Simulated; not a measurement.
Bulk crystal (TaP) after relaxation:

```cif
data_structure
_symmetry_space_group_name_H-M 'I4_1md'
_symmetry_Int_Tables_number 109
_cell_length_a 3.3369
_cell_length_b 3.3369
_cell_length_c 11.4069
_cell_angle_alpha 90.000
_cell_angle_beta 90.000
_cell_angle_gamma 90.000
_cell_volume 127.01
loop_
_atom_site_label
_atom_site_type_symbol
_atom_site_symmetry_multiplicity
_atom_site_Wyckoff_symbol
_atom_site_fract_x
_atom_site_fract_y
_atom_site_fract_z
_atom_site_occupancy
P1 P 4 a 0.00000 0.50000 0.16651 1
Ta1 Ta 4 a 0.50000 0.00000 0.24949 1
```

Miller indices refer to the conventional cell of I4_1md (No. 109), a = 3.337 Å, b = 3.337 Å, c = 11.407 Å, α = 90.00°, β = 90.00°, γ = 90.00°.

The (001) slab of 8 planes, 10.5 Å thick with 15 Å of vacuum as cut; outer planes P (top) and Ta (bottom).

Method: DFT PBE, scalar-relativistic, plane waves, PAW. Settings: cutoff 420 eV, Γ-centred mesh 10×10×1 on the computed 8-atom cell, Gaussian smearing of 0.10 eV; no spin polarisation. A dipole correction removes the field between periodic images along c.

Results for the relaxed slab:

For the relaxed slab, the surface energy (mean of both faces) is 4.17 J/m². The work function is 5.62 eV (top), 4.01 eV (bottom). The dipole of the slab along +c, per cell is -0.0988 e·Å.

Relaxation lowers the energy by 0.090 J/m² a face; the largest move is 0.105 Å.

| plane (bottom to top) | atoms | spacing to next, bulk (Å) | relaxed (Å) | change (%) |
| --- | --- | --- | --- | --- |
| 1 | Ta | 1.905 | 1.765 | -7.3 |
| 2 | P | 0.947 | 0.990 | +4.6 |
| 3 | Ta | 1.905 | 1.888 | -0.9 |
| 4 | P | 0.947 | 0.944 | -0.3 |
| 5 | Ta | 1.905 | 1.895 | -0.5 |
| 6 | P | 0.947 | 0.998 | +5.4 |
| 7 | Ta | 1.905 | 1.804 | -5.3 |
| 8 | P |  |  |  |

Slabs this thin can still miss converged surface energies by a few hundredths of a J/m² and work functions by about a tenth of an eV. The cut goes through a narrower spacing than the widest between these planes, so another termination is probably cheaper.

Spin-orbit coupling is left out, which matters for the bands of heavy elements.

γ = (E_slab − N·E_bulk)/2A = 5.796 eV / (2 × 11.13 Å²) = 260.3 meV/Å² = 4.17 J/m², with N = 8 atoms. The cut crosses 4 bonds a cell (neighbours within 10 % of the shortest distances), so each costs 1.45 eV on this count. The top two spacings change in opposite senses (-5.3 and +5.4 %). The faces differ by 1.61 eV because the slab carries a dipole: a dipole layer of p per area A shifts the vacuum level by e·p/(ε0·A) = 180.95 V·Å × 0.0988 e·Å / 11.13 Å² = 1.61 eV.

The two polar faces relax alike: the outermost spacing contracts by 7.3 % at the Ta end and 5.3 % at the P end, the next one expands, and the inner spacings stay within 1 % of bulk. The cut removes most of the Ta–P bonds of each outer atom, so the few that remain, across the wider spacing, probably strengthen and shorten at the expense of the bonds just beneath. Relaxation recovers only 0.090 J/m² a face, so the high surface energy of 4.17 J/m² chiefly reflects the severed covalent-polar Ta–P bonds.

The higher work function on the P side follows from electronegativity: negative charge on the outer P plane raises the barrier to electron escape, while the electropositive Ta plane lowers it. That the dipole stays modest despite the polar stacking suggests that carriers of this semimetal screen most of the ionic field. Because the lateral cell contains only one atom per plane, the results do not show whether either face would lower its energy further by reconstructing.

One of the runs behind this, the PBE cell relaxation (4 atoms in its input), needed 3 min (wall time) on 2 threads of Arm Neoverse V1, with a peak memory of 0.9 GiB. Command: `dft run input.yaml --threads 2 --pin off --max-ram 5632MiB --backend cpu --events-out ev --progress --plain --runs-dir out`. The host was shared, and the program was a development build.
